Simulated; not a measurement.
**TiH8N2F6: what a change does to the field gradients**

Base: a COD entry whose atoms were relaxed with PBE, the cell held.

```yaml
crystal:
  lattice:
    - [5.92000, 0.00000, 0.00000]
    - [-2.96000, 5.12687, 0.00000]
    - [0.00000, 0.00000, 4.70200]
  atoms:
    - { symbol: Ti, position: [0.00000, 0.00000, 0.00000] }
    - { symbol: H, position: [0.66667, 0.33333, 0.91060] }
    - { symbol: H, position: [0.33333, 0.66667, 0.08940] }
    - { symbol: H, position: [0.76099, 0.52197, 0.61631] }
    - { symbol: H, position: [0.47803, 0.23901, 0.61631] }
    - { symbol: H, position: [0.76099, 0.23901, 0.61631] }
    - { symbol: H, position: [0.52197, 0.76099, 0.38369] }
    - { symbol: H, position: [0.23901, 0.47803, 0.38369] }
    - { symbol: H, position: [0.23901, 0.76099, 0.38369] }
    - { symbol: N, position: [0.66667, 0.33333, 0.69188] }
    - { symbol: N, position: [0.33333, 0.66667, 0.30812] }
    - { symbol: F, position: [0.30300, 0.15150, 0.22759] }
    - { symbol: F, position: [0.84850, 0.15150, 0.22759] }
    - { symbol: F, position: [0.84850, 0.69700, 0.22759] }
    - { symbol: F, position: [0.15150, 0.30300, 0.77241] }
    - { symbol: F, position: [0.15150, 0.84850, 0.77241] }
    - { symbol: F, position: [0.69700, 0.84850, 0.77241] }
```

Atoms are numbered from 1 in the order listed; like atoms form one site, named after its first atom.

Computed with an electronic-structure code: DFT, PBE, plane waves and PAW, scalar-relativistic, 420 eV cutoff, Γ-centred 4×4×5 k-points, Fermi–Dirac smearing 0.02 eV.

(1) Variant: atom 13 (F) moved by 0.05 Å along (0.050, 0.000, 0.000) Å. What happens to the gradients (10²¹ V/m²)?

## Answers

(1) 

```csv
site,atoms,V_zz base,η base,V_zz variant,η variant
Ti,1,0.58,0.00,-0.97,0.61
H2,2,3.12,0.00,3.13,0.00
H4,"4, 5",3.01,0.01,3.01,0.01
H6,6,3.01,0.01,3.02,0.01
H7,7,3.01,0.01,3.01,0.01
H8,"8, 9",3.01,0.01,3.01,0.01
N10,10,0.40,0.00,0.43,0.19
N11,11,0.40,0.00,0.39,0.16
F12,12,4.53,0.08,4.62,0.11
F13,13,4.53,0.08,4.16,0.12
F14,14,4.53,0.08,4.55,0.10
F15,15,4.53,0.08,4.54,0.12
F16,16,4.53,0.08,4.28,0.10
F17,17,4.53,0.08,4.47,0.09
```

The largest change of V_zz along a kept axis is on F13, from 4.53 to 4.16. The whole tensor moves most on Ti, by 0.94 along its most changed direction. In per cent, |V_zz| changes by 0 on H, -8 to +2 on F (all sites that start above 0.5, bar those whose gradient vanishes or changes sign or whose main axis turns by over 40°). Where |V_zz| stays above 0.1 and the axes keep their order, η moves most on N10, from 0.00 to 0.19. On Ti the largest principal value lies along another axis in the second run, so the two V_zz can't be compared directly. The table leaves out 1 of the 15 sites, with |V_zz| up to 3.13; their tensors move by 0.01 at most along any direction. The statements above cover all sites. The number of symmetry-distinct sites goes from 5 to 17.

The lattice is static: at room temperature ammonium may turn and average the couplings of its hydrogen.
For the variant: The atoms aren't relaxed after the move (largest force 0.6 eV/Å).

Of two timed runs behind this (inputs of 17 atoms), the shorter took 29 s of wall time and the longer 41 s, on one thread of Arm Neoverse V2. Launch command: `dft run input.yaml --threads 1 --pin off --max-ram 2560MiB --backend cpu --events-out ev --progress --plain --runs-dir out`. The hosts were shared with other jobs. The program was a development build.
